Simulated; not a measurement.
# MoW (Cmmm): notebook

The runs below take MoW through single point, equation of state, with LDA.

Program: an electronic-structure code. These are calculated values, not measurements. Logs are shortened: lines on timing, memory, paths and dates and some standing lists are left out, and cuts for length are marked.

## (1) The crystal as given

The structure is orthorhombic, space group Cmmm (No. 65). Conventional cell: a = 3.159 Å, b = 4.469 Å, c = 4.487 Å, α = 90.00°, β = 90.00°, γ = 90.00°. W (site symmetry mmm) is surrounded by 4 W at 2.74 Å and 4 Mo at 2.74 Å. Mo (site symmetry mmm) has 4 Mo at 2.74 Å and 4 W at 2.74 Å as nearest neighbours.

The cell comes from a database or a generator and needn't be the stable form of this composition.

## (2) Single point, LDA, 14.88 Å³/atom (volume scaled by 0.94)

input.yaml reads:

```yaml
crystal:
  lattice:
    - [1.5470433947, -2.1886886452, 0.0]
    - [1.5470433947, 2.1886886452, 0.0]
    - [0.0, 0.0, 4.395005197]
  atoms:
    - { symbol: W, position: [0.5, 0.5, 0.5] }
    - { symbol: Mo, position: [0.0, 0.0, 0.0] }
hamiltonian:
  xc: lda
  pseudopotentials: { kind: paw }
kpoints:
  mp_grid: { grid: [10, 10, 6] }
scf:
  occupations: { method: fermi_dirac, width: 0.05 }
output:
  forces: true
  stress: true
  eigenvalues: true
```

Potentials or basis: built-in PAW.

The run is started by

```console
> dft run input.yaml --threads 2 --pin off --max-ram 5632MiB --backend cpu --events-out ev --progress --plain --runs-dir out
```

What it wrote:

```text
Warning: RAYON_NUM_THREADS=2 ignored (pool sized by the plan → 2); use --threads N
Engine: dft, x86_64-unknown-linux-gnu
Pseudopotentials: kind: paw
Pseudopotential: W, paw, valence charge 14, recommended cutoff 420 eV (normal), W.paw
Pseudopotential: Mo, paw, valence charge 14, recommended cutoff 420 eV (normal), Mo.paw
Functional definition: SPW92
  exchange = slater_x
  correlation = pw_c
Crystal: 2 atoms, lattice volume = 29.763 Å³
Basis set: ecut = 420 eV, 609 PW (Γ)
Bands: 18, of which v1, the nominal top of the filled ones, is band 14 counted from 1 (13 counted from 0)
Symmetry: 8 space group operations
Space group: Cmmm (ITA 65), of the structure as read, at distance tolerance 3.1e-5 Å
k-points: 124 of 600
Non-local potential: W, projectors of the file, l = 0: 3, l = 1: 2, l = 2: 2, l = 3: 1
Non-local potential: Mo, projectors of the file, l = 0: 3, l = 1: 2, l = 2: 2, l = 3: 1
PAW form: soft (Blöchl's): semilocal exchange-correlation on the pseudo side does not see the compensation charge
PAW frozen core: W, regenerated for the run's functional, and the local potential with it (the file was generated under x = pbe(κ = 0.804, μ = 0.2195149727645171), c = pbe(β = 0.06672455060314922))
PAW frozen core: Mo, regenerated for the run's functional, and the local potential with it (the file was generated under x = pbe(κ = 0.804, μ = 0.2195149727645171), c = pbe(β = 0.06672455060314922))
PAW one-centre angular grid: W, 590 points (default); XC on 64 Gauss nodes
PAW one-centre angular grid: Mo, 590 points (default); XC on 64 Gauss nodes
Initial density: superposition of atomic densities (neutral atoms: chi_scale 0, normalization atom), corrected by the library's trained network
Initial wavefunctions: pseudopotential atomic-orbital guess
Functional: x = slater, c = lda
SCF iter   1: F=—  HF=-14972.686726 eV  |F-HF|=—  |Δ(HF+E_count)|=         —  Δρ=9.33e-3  dr2=4.98e-2  ethr=1.77e-3  ⟨swp⟩=5.3  Hψ=10159  notcnv=0
preconditioner: auto → none  [metal: Δε(μ)=0.014 eV  Ē_g=5.493 eV  σ=0.050 eV  W_gap=0.07  n_scr=6 (ndim 8)  ℏωp=23.6 eV  f_vac=0.000  D(μ)=1.38/eV (n_scr^D=18)  sad-step TF]
SCF iter   2: F=—  HF=-14972.684979 eV  |F-HF|=—  |Δ(HF+E_count)|=   1.75e-3  Δρ=6.85e-3  dr2=3.39e-2  ethr=1.78e-4  ⟨swp⟩=1.0  Hψ=3229  notcnv=0
SCF iter   3: F=—  HF=-14972.680924 eV  |F-HF|=—  |Δ(HF+E_count)|=   4.06e-3  Δρ=1.20e-3  dr2=1.19e-4  ethr=1.21e-4  ⟨swp⟩=2.0  Hψ=2697  notcnv=0
SCF iter   4: F=—  HF=-14972.680890 eV  |F-HF|=—  |Δ(HF+E_count)|=   3.35e-5  Δρ=2.12e-4  dr2=1.66e-5  ethr=4.23e-7  ⟨swp⟩=2.2  Hψ=3668  notcnv=0
SCF iter   5: F=—  HF=-14972.680887 eV  |F-HF|=—  |Δ(HF+E_count)|=   2.82e-6  Δρ=3.36e-5  dr2=6.64e-7  ethr=5.93e-8  ⟨swp⟩=2.0  Hψ=2656  notcnv=0  defer=1
SCF iter   6: F=-14972.680887 eV  HF=-14972.680887 eV  |F-HF|=3.63e-9  |Δ(HF+E_count)|=   5.04e-8  Δρ=5.67e-6  dr2=7.05e-9  ethr=3.57e-10  ⟨swp⟩=5.7  Hψ=8288  notcnv=0
SCF 1 converged in 6 iterations: F = -14972.680887 eV  dr2 = 7.05e-9
SCF converged after 6 iterations
Free energy (F): -14972.680887 eV
Harris-Foulkes:  -14972.680887 eV  (|F-HF|=3.63e-9)
Internal energy: -14972.669531 eV  (E = F + TS)
E sigma→0 (E₀):  -14972.675209 eV
Entropy (-TS):   -0.011357 eV (-5.678 meV/atom)
Fermi energy:    23.045835 eV
--- Per-component energies (eV) ---
  E_band       = -105.383966
  E_kinetic    = 897.222500
  E_local      = -1315.046679  (includes V_loc(G=0)·N_el)
  E_nonlocal   = 154.602548
  E_hartree    = 453.094282
  E_xc         = -449.514730
  E_vxc        = -470.261638  (∫ρ·V_xc dr)
  E_paw        = -11399.484047  (= ΣΔE_a)
  E_vpaw       = -278.090135  (= ΣTr[D̂ρ^β])
  E_aug_tail   = -0.000031  (compensation charges beyond the density's cutoff)
  E_ewald      = -3314.299343
  E_core_change = 0.755969  (= ΣΔE_core)
  E_smearing   = -0.011357  (= −TS)
  E_closure    = -0.000000  (closes the sum)
  Σ components = -14972.680887   (vs F -14972.680887, Δ=0.00e0)
--- Forces (eV/Å), atoms counted from 1 ---
  atom   1  W     -0.00000000     0.00000000     0.00000000
  atom   2  Mo     0.00000000     0.00000000     0.00000000
  max |Σ_I F_I| component: 1.25e-29 eV/Å
--- Stress (GPa, compression-positive) ---
        8.661922       0.000000       0.000000
        0.000000       7.986223       0.000000
        0.000000       0.000000       7.205912
  P = ⅓ Tr σ = 7.9514 GPa (79.514 kbar)
--- Band table (eV; the first three rows and the last of 124) ---
  k-point 0: bands = ["-50.9603", "-38.0266", "-15.4915", "-14.7816", "-14.5091", "-12.0099", "-11.6104", "-11.3916", "14.1276", "16.9919", "19.2169", "21.5230", "21.5294", "21.6023", "24.3992", "24.6889", "24.8451", "25.3222"]
  k-point 1: bands = ["-50.9601", "-38.0274", "-15.4507", "-14.7778", "-14.5091", "-12.0681", "-11.6171", "-11.3915", "14.4406", "17.1130", "19.3417", "21.3268", "21.4817", "21.9277", "23.4204", "24.5631", "24.8354", "25.2606"]
  k-point 2: bands = ["-50.9599", "-38.0291", "-15.3649", "-14.7700", "-14.5090", "-12.1882", "-11.6305", "-11.3914", "15.2190", "17.3465", "19.6990", "20.8318", "21.2674", "21.9390", "22.8690", "24.1844", "24.8229", "24.9561"]
  k-point 123: bands = ["-50.8022", "-37.7477", "-15.8675", "-15.3241", "-15.0711", "-12.7959", "-12.2104", "-11.9706", "17.8576", "18.1778", "19.2152", "19.2585", "22.0438", "22.3823", "23.1624", "23.2766", "27.6689", "29.1834"]
```

Run time: 1.6 s. Hardware: 2 threads of AMD EPYC 7R43 (Zen 3), shared host; peak memory 0.41 GiB.

Results:

```yaml
Free_energy: -14972.6809 eV
Pressure: 8.0 GPa
Band_gap_on_the_k_mesh: none (metal or under the smearing width)
```

Caveat: the PAW data sets come from PBE, with cores solved anew for the run's functional, which leaves a small shift of forces and pressure.

## (3) Single point, LDA, 15.20 Å³/atom (volume scaled by 0.96)

input.yaml, as its differences from that of step 2:

```diff
@@ -2,5 +2,5 @@
   lattice:
-    - [1.5470433947, -2.1886886452, 0.0]
-    - [1.5470433947, 2.1886886452, 0.0]
-    - [0.0, 0.0, 4.395005197]
+    - [1.5579384254, -2.2041024533, 0.0]
+    - [1.5579384254, 2.2041024533, 0.0]
+    - [0.0, 0.0, 4.4259569576]
   atoms:
@@ -19 +19,5 @@
   eigenvalues: true
+  write_density: true
+  write_potential: true
+  elf: true
+  volumetric_format: npy
```

Potentials or basis: built-in PAW.

The run is started by

```console
> dft run input.yaml --threads 2 --pin off --max-ram 5632MiB --backend cpu --events-out ev --progress --plain --runs-dir out
```

Run time: 2.2 s. Hardware: 2 threads of AMD EPYC 7R43 (Zen 3), shared host; peak memory 0.41 GiB.

Results (log left out):

| Item | Value |
| --- | --- |
| Free energy | -14972.6983 eV |
| Pressure | 1.0 GPa |
| Band gap on the k mesh | none (metal or under the smearing width) |

Caveat: the PAW data sets come from PBE, with cores solved anew for the run's functional, which leaves a small shift of forces and pressure.

## (4) Single point, LDA, 15.51 Å³/atom (volume scaled by 0.98)

input.yaml reads:

```yaml
crystal:
  lattice:
    - [1.5686831679, -2.2193036402, 0.0]
    - [1.5686831679, 2.2193036402, 0.0]
    - [0.0, 0.0, 4.4564817633]
  atoms:
    - { symbol: W, position: [0.5, 0.5, 0.5] }
    - { symbol: Mo, position: [0.0, 0.0, 0.0] }
hamiltonian:
  xc: lda
  pseudopotentials: { kind: paw }
kpoints:
  mp_grid: { grid: [10, 10, 6] }
scf:
  occupations: { method: fermi_dirac, width: 0.05 }
output:
  forces: true
  stress: true
  eigenvalues: true
```

The run is started by

```console
> dft run input.yaml --threads 2 --pin off --max-ram 5632MiB --backend cpu --events-out ev --progress --plain --runs-dir out
```

Run time: 1.8 s. Hardware: 2 threads of AMD EPYC 7R43 (Zen 3), shared host; peak memory 0.41 GiB.

Results (log left out):

```
Free energy            : -14972.6897 eV
Pressure               : -5.2 GPa
Band gap on the k mesh : none (metal or under the smearing width)
```

Caveat: the PAW data sets come from PBE, with cores solved anew for the run's functional, which leaves a small shift of forces and pressure.

## (5) Single point, LDA, 15.83 Å³/atom

input.yaml, as its differences from that of step 4:

```diff
@@ -2,5 +2,5 @@
   lattice:
-    - [1.5686831679, -2.2193036402, 0.0]
-    - [1.5686831679, 2.2193036402, 0.0]
-    - [0.0, 0.0, 4.4564817633]
+    - [1.5792827, -2.23429939, 0.0]
+    - [1.5792827, 2.23429939, 0.0]
+    - [0.0, 0.0, 4.48659404]
   atoms:
@@ -19 +19,5 @@
   eigenvalues: true
+  write_density: true
+  write_potential: true
+  elf: true
+  volumetric_format: npy
```

The run is started by

```console
> dft run input.yaml --threads 2 --pin off --max-ram 5632MiB --backend cpu --events-out ev --progress --plain --runs-dir out
```

It took 2.1 s on 2 threads of AMD EPYC 7R43 (Zen 3), shared host; peak memory 0.41 GiB.

It converged, with:

```yaml
Free_energy: -14972.6577 eV
Pressure: -10.9 GPa
Band_gap_on_the_k_mesh: none (metal or under the smearing width)
```

Caveat: the PAW data sets come from PBE, with cores solved anew for the run's functional, which leaves a small shift of forces and pressure.

## (6) Single point, LDA, 16.15 Å³/atom (volume scaled by 1.02)

input.yaml reads:

```yaml
crystal:
  lattice:
    - [1.5897418306, -2.2490965059, 0.0]
    - [1.5897418306, 2.2490965059, 0.0]
    - [0.0, 0.0, 4.5163074492]
  atoms:
    - { symbol: W, position: [0.5, 0.5, 0.5] }
    - { symbol: Mo, position: [0.0, 0.0, 0.0] }
hamiltonian:
  xc: lda
  pseudopotentials: { kind: paw }
kpoints:
  mp_grid: { grid: [10, 10, 6] }
scf:
  occupations: { method: fermi_dirac, width: 0.05 }
output:
  forces: true
  stress: true
  eigenvalues: true
```

Potentials or basis: built-in PAW.

The run is started by

```console
> dft run input.yaml --threads 2 --pin off --max-ram 5632MiB --backend cpu --events-out ev --progress --plain --runs-dir out
```

Run time: 2 s. Hardware: 2 threads of AMD EPYC 7R43 (Zen 3), shared host; peak memory 0.42 GiB.

The run converged. Its results:

```yaml
Free_energy: -14972.6045 eV
Pressure: -15.9 GPa
Band_gap_on_the_k_mesh: none (metal or under the smearing width)
```

Caveat: the PAW data sets come from PBE, with cores solved anew for the run's functional, which leaves a small shift of forces and pressure.

## (7) Single point, LDA, 16.46 Å³/atom (volume scaled by 1.04)

input.yaml, as its differences from that of step 6:

```diff
@@ -2,5 +2,5 @@
   lattice:
-    - [1.5897418306, -2.2490965059, 0.0]
-    - [1.5897418306, 2.2490965059, 0.0]
-    - [0.0, 0.0, 4.5163074492]
+    - [1.6000651188, -2.2637014379, 0.0]
+    - [1.6000651188, 2.2637014379, 0.0]
+    - [0.0, 0.0, 4.5456349427]
   atoms:
```

The run is started by

```console
> dft run input.yaml --threads 2 --pin off --max-ram 5632MiB --backend cpu --events-out ev --progress --plain --runs-dir out
```

It took 1.7 s on 2 threads of AMD EPYC 7R43 (Zen 3), shared host; peak memory 0.41 GiB.

Results (log left out):

| Item | Value |
| --- | --- |
| Free energy | -14972.5324 eV |
| Pressure | -20.5 GPa |
| Band gap on the k mesh | none (metal or under the smearing width) |

Caveat: the PAW data sets come from PBE, with cores solved anew for the run's functional, which leaves a small shift of forces and pressure.

## (8) Single point, LDA, 16.78 Å³/atom (volume scaled by 1.06)

input.yaml, as its differences from that of step 7:

```diff
@@ -2,5 +2,5 @@
   lattice:
-    - [1.6000651188, -2.2637014379, 0.0]
-    - [1.6000651188, 2.2637014379, 0.0]
-    - [0.0, 0.0, 4.5456349427]
+    - [1.6102568911, -2.2781203072, 0.0]
+    - [1.6102568911, 2.2781203072, 0.0]
+    - [0.0, 0.0, 4.5745888122]
   atoms:
@@ -19 +19,5 @@
   eigenvalues: true
+  write_density: true
+  write_potential: true
+  elf: true
+  volumetric_format: npy
```

The run is started by

```console
> dft run input.yaml --threads 2 --pin off --max-ram 5632MiB --backend cpu --events-out ev --progress --plain --runs-dir out
```

Run time: 2.2 s. Hardware: 2 threads of AMD EPYC 7R43 (Zen 3), shared host; peak memory 0.41 GiB.

The run converged. Its results:

```yaml
Free_energy: -14972.4433 eV
Pressure: -24.5 GPa
Band_gap_on_the_k_mesh: none (metal or under the smearing width)
```

Caveat: the PAW data sets come from PBE, with cores solved anew for the run's functional, which leaves a small shift of forces and pressure.

## (9) Equation of state, LDA

Potentials or basis: built-in PAW.

This step only gathers the single runs of the series.

What came out:

* Equilibrium volume: 15.25 Å³/atom
* Bulk modulus at fixed shape and positions: 312 GPa
* Pressure derivative of the bulk modulus: 4.2

Energy against volume, from the lowest point:
```tsv
volume (Å³/atom)	energy (meV/atom)
14.881	8.73
15.198	0.00
15.515	4.30
15.831	20.33
16.148	46.91
16.465	82.96
16.781	127.51
```

Caveat: the cell was scaled at fixed shape and fractional positions, which overstates the stiffness of a crystal with free parameters, most of all of layers and chains.
